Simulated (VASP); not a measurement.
This VASP 6.6.1 run on RbCl needs a look.

Contents of INCAR:

```
PREC     = Accurate       # precision mode
ENCUT    = 520            # plane-wave cutoff, eV
EDIFF    = 1E-8           # SCF threshold, eV
ISMEAR   = 0              # smearing method
SIGMA    = 0.05           # smearing width, eV
LREAL    = False          # projectors in reciprocal space
LASPH    = True           # aspherical terms in the spheres
NELM     = 82             # most SCF steps
ALGO     = Normal         # electronic algorithm
ISIF     = 2              # what is computed and relaxed
LWAVE    = False          # write WAVECAR
LCHARG   = False          # write CHGCAR
GGA      = PS             # functional
IVDW     = 13             # dispersion correction
LEFG     = True         
NELECT   = 19.0
```

RbCl.cif

```cif
data_RbCl
_cell_length_a 4.63013520
_cell_length_b 4.63013520
_cell_length_c 4.63013520
_cell_angle_alpha 60.00000000
_cell_angle_beta 60.00000000
_cell_angle_gamma 60.00000000
_space_group_name_H-M_alt 'P1'
_space_group_name_Hall 'P 1'
_space_group_IT_number 1
loop_
_space_group_symop_operation_xyz
'x,y,z'
loop_
_atom_site_label
_atom_site_type_symbol
_atom_site_symmetry_multiplicity
_atom_site_Wyckoff_symbol
_atom_site_fract_x
_atom_site_fract_y
_atom_site_fract_z
_atom_site_occupancy
Rb1 Rb 1 a 0.0006722900 0.0086127700 0.0029565200 1
Cl1 Cl 1 a 0.4993277100 0.4913872300 0.4970434800 1
```

File KPOINTS:

```
regular mesh
0
Gamma
  7 7 7
```

File POSCAR:

```
Rb Cl
 1.0000000000000000
     4.6301351999999998    0.0000000000000000    0.0000000000000000
     2.3150676000000003    4.0098147061565426    0.0000000000000000
     2.3150676000000003    1.3366049020521811    3.7804895600331121
 Rb  Cl 
   1   1
Cartesian
  0.0298964820276120  0.0384873109317592  0.0111770929940291
  4.6002387179723874  2.6347224931726028  1.8790676870225269
```

Potentials or basis: VASP PAW PBE potentials, release 64 (Rb_sv, Cl).

Launch:

```console
$ ase convert -i cif -o vasp RbCl.cif POSCAR
$ cat potpaw_PBE.64/Rb_sv/POTCAR potpaw_PBE.64/Cl/POTCAR > POTCAR
$ mpirun -np 1 vasp_std > vasp.out
```

OUTCAR:

```text
PREC = Accurate
   ENCUT = 520
   EDIFF = 1E-8
   ISMEAR = 0
   LREAL = False
   LASPH = True
   NELM = 82
   ISIF = 2
   GGA = PS
   IVDW = 13
   NELECT = 19.0

 ion  position               nearest neighbor table
   1  0.001  0.009  0.003-   2 3.20   2 3.21   2 3.25   2 3.30   2 3.34   2 3.35
   2  0.499  0.491  0.497-   1 3.20   1 3.21   1 3.25   1 3.30   1 3.34   1 3.35

  LATTYP: Found a face centered cubic cell.
 ALAT       =     6.5479999955

  Lattice vectors:

 A1 = (   4.6301352000,   0.0000000000,   0.0000000000)
[... 222 lines left out ...]

  energy  without entropy=        5.0002960743  energy(sigma->0) =        4.99799662

 Electric field gradients (V/A^2)
---------------------------------------------------------------------
 ion       V_xx      V_yy      V_zz      V_xy      V_xz      V_yz
---------------------------------------------------------------------
   1       0.790     0.020    -0.810     0.776     1.146    -0.523
   2       0.550     0.064    -0.614     0.628     0.812    -0.318
---------------------------------------------------------------------

 Electric field gradients after diagonalization (V/A^2)
 (convention: |V_zz| > |V_xx| > |V_yy|)
----------------------------------------------------------------------
 ion       V_xx      V_yy      V_zz     asymmetry (V_yy - V_xx)/ V_zz
----------------------------------------------------------------------
   1       1.541     0.252    -1.794       0.719
   2       1.150     0.136    -1.286       0.788
----------------------------------------------------------------------

           NMR quadrupolar parameters

 Cq : quadrupolar parameter    Cq=e*Q*V_zz/h
 eta: asymmetry parameters     (V_yy - V_xx)/ V_zz
 Q  : nuclear electric quadrupole moment in mb (millibarn)
----------------------------------------------------------------------
 ion       Cq(MHz)       eta       Q (mb)
----------------------------------------------------------------------
   1      -0.004       0.719       1.000
   2      -0.003       0.788       1.000
----------------------------------------------------------------------
```

On the terminal:

```text
[... 40 lines left out ...]
     0.0000724    -0.5677970     0.2887136     0.4808661    -0.7363020    -0.2207915
     0.0000997    -0.5677936     0.2887119     0.4808632    -0.7362976    -0.2207902
```

Q: What happened, and what is wrong with the input?

A: The run converged. The input holds a flaw that was put in on purpose: wrong number of electrons (NELECT = 19). The program doesn't stop on it, so the numbers can't be trusted though the run ends normally.

Time and hardware: the VASP run behind this (2 atoms in its input) took 62 s on one MPI rank of Intel Xeon 6975P-C (Granite Rapids). The host was shared with other jobs.
